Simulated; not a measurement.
Bulk crystal (InAg3) after relaxation:

```cif
data_structure
_symmetry_space_group_name_H-M 'Pm-3m'
_symmetry_Int_Tables_number 221
_cell_length_a 4.2349
_cell_length_b 4.2349
_cell_length_c 4.2349
_cell_angle_alpha 90.000
_cell_angle_beta 90.000
_cell_angle_gamma 90.000
_cell_volume 75.95
loop_
_atom_site_label
_atom_site_type_symbol
_atom_site_symmetry_multiplicity
_atom_site_Wyckoff_symbol
_atom_site_fract_x
_atom_site_fract_y
_atom_site_fract_z
_atom_site_occupancy
In1 In 1 a 0.00000 0.00000 0.00000 1
Ag1 Ag 3 c 0.00000 0.50000 0.50000 1
```

Miller indices refer to the conventional cell of Pm-3m (No. 221), a = 4.235 Å, b = 4.235 Å, c = 4.235 Å, α = 90.00°, β = 90.00°, γ = 90.00°.

Consider the (100) slab of 5 planes, 8.5 Å thick with 15 Å of vacuum as cut; outer planes InAg (top) and InAg (bottom), all atoms relaxed.

Method: DFT PBE, scalar-relativistic, plane waves, PAW. Plane waves to 420 eV, a k mesh through Γ of 8×8×1 on the computed 10-atom cell and Gaussian smearing (0.10 eV); no spin polarisation. A dipole correction removes the field between periodic images along c.

The slab isn't stoichiometric (In3Ag7), so its surface energy depends on the chemical potentials; it is given with the excess atoms taken from the element's standard state, a limit at which the compound may itself be unstable, so the figure can be too low.

Task: Estimate the surface energy with the excess atoms taken from the elements.

Result: 0.59 J/m².

Task: Give the work function.

Result: 4.09 eV.

Task: The top two planes lie 2.117 Å apart in the bulk. How does relaxation change this?

Result: The spacing becomes 2.143 Å (+1.2 %), and the top plane rumples by 0.276 Å.

Time and hardware: 6 of the runs behind this took 4.6 s to 7.3 min of wall time each (median 41 s), on one thread (processor not recorded). Of these: PBE cell relaxation (4 atoms), 51 s; PBE single point (2 runs, 4 to 10 atoms), 9.7 s to 1.8 min each; PBE relaxation (10 atoms), 7.3 min. Each time covers all that its run computed. The program was a development build.
